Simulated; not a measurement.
ZnS:

```xyz
2
Lattice="0.0000 2.7020 2.7020 2.7020 0.0000 2.7020 2.7020 2.7020 0.0000" Properties=species:S:1:pos:R:3 pbc="T T T"
Zn    4.0530    4.0530    4.0530
S     0.0000    0.0000    0.0000
```

```yaml
Program: an electronic-structure code
Task: relaxation of cell and atoms
Functional: PBE
Potentials_or_basis: built-in PAW
Cutoff: "420 eV (not typed: the program's choice for these potentials)"
k_mesh: 9 × 9 × 9
Occupations: fermi-dirac, width 0.05 eV
Spin: no spin polarisation
```

At the start: volume 19.73 Å³/atom.

Problem. Where does the relaxation end?

Solution. It ends after 4 steps and the volume is 20.16 Å³/atom (+2.2 %); space group F-43m (No. 216, to 0.05 Å).

The path:
```tsv
step	energy change (eV)	largest force (eV/Å)	volume (Å³)
1	0.0000	0.0000	39.45
2	-0.0033	0.0000	39.94
3	-0.0039	0.0000	40.31
4	-0.0043	0.0000	40.31
```

Final structure:
```yaml
crystal:
  lattice:
    - [0.00000, 2.72148, 2.72148]
    - [2.72148, 0.00000, 2.72148]
    - [2.72148, 2.72148, 0.00000]
  atoms:
    - { symbol: Zn, position: [0.75000, 0.75000, 0.75000] }
    - { symbol: S, position: [0.00000, 0.00000, 0.00000] }
```

Caveat: the plane-wave basis is chosen anew once the cell has moved, so the energies of steps on either side of that aren't comparable.

The PBE cell relaxation behind this (2 atoms in its input) took 4.1 s on 2 threads of Arm Neoverse V1, with a peak memory of 0.31 GiB. Launch command: `dft run input.yaml --threads 2 --pin off --max-ram 5632MiB --backend cpu --events-out ev --progress --plain --runs-dir out`. The host was shared with other jobs. The program was a development build.
